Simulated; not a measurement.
Crystal: CrSe2.

```
Se Cr
1.0
     3.52807    0.00000    0.00000
    -1.76403    3.05539    0.00000
     0.00000    0.00000    5.77303
Se Cr
2 1
Direct
  0.33333 0.66667 0.24715
  0.66667 0.33333 0.75285
  0.00000 0.00000 0.00000
```

The cell comes from a database or a generator and needn't be the stable form of this composition.

```yaml
Program: an electronic-structure code
Task: relaxation of cell and atoms
Functional: BLYP
Dispersion: D4
Potentials_or_basis: built-in PAW
Cutoff: "420 eV (not typed: the program's choice for these potentials)"
k_mesh: 9 × 9 × 5
Occupations: fermi-dirac, width 0.05 eV
Spin: collinear spin, ferromagnetic start
Starting_moments: "[0.0, 0.0, 3.0] μB"
```

At the start: volume 20.74 Å³/atom.

Where does the relaxation end?

It ends after 6 steps and the volume is 19.57 Å³/atom (-5.6 %); space group P-3m1 (No. 164, to 0.05 Å); moment 2.19 μB per cell.

The path:
```
step  energy change (eV)  largest force (eV/Å)  volume (Å³)
   1              0.0000                0.3394        62.23
   2             -0.0404                0.0069        59.61
   3             -0.0431                0.0740        58.76
   4             -0.0438                0.0376        58.56
   5             -0.0440                0.0013        58.72
   6             -0.0434                0.0013        58.72
```

Final structure:
```cif
data_structure
_symmetry_space_group_name_H-M 'P 1'
_symmetry_Int_Tables_number 1
_cell_length_a 3.4976
_cell_length_b 3.4976
_cell_length_c 5.5427
_cell_angle_alpha 90.000
_cell_angle_beta 90.000
_cell_angle_gamma 120.000
_cell_volume 58.72
loop_
_atom_site_label
_atom_site_type_symbol
_atom_site_fract_x
_atom_site_fract_y
_atom_site_fract_z
_atom_site_occupancy
Se1 Se 0.33333 0.66667 0.26118 1
Se2 Se 0.66667 0.33333 0.73882 1
Cr1 Cr 0.00000 0.00000 0.00000 1
```

Caveat: the plane-wave basis is chosen anew once the cell has moved, so the energies of steps on either side of that aren't comparable; a cell with one magnetic atom can't hold antiferromagnetic order, which such compounds often take; the PAW data sets come from PBE, with cores solved anew for the run's functional, which leaves a small shift of forces and pressure.

The BLYP+D4 cell relaxation behind this (3 atoms in its input) took 13 s of wall time on 2 threads of AMD EPYC 9R45 (Zen 5), with a peak memory of 0.55 GiB. Command: `dft run input.yaml --threads 2 --pin off --max-ram 5632MiB --backend cpu --events-out ev --progress --plain --runs-dir out`. The host was shared, so the time is rough. The program was a development build.
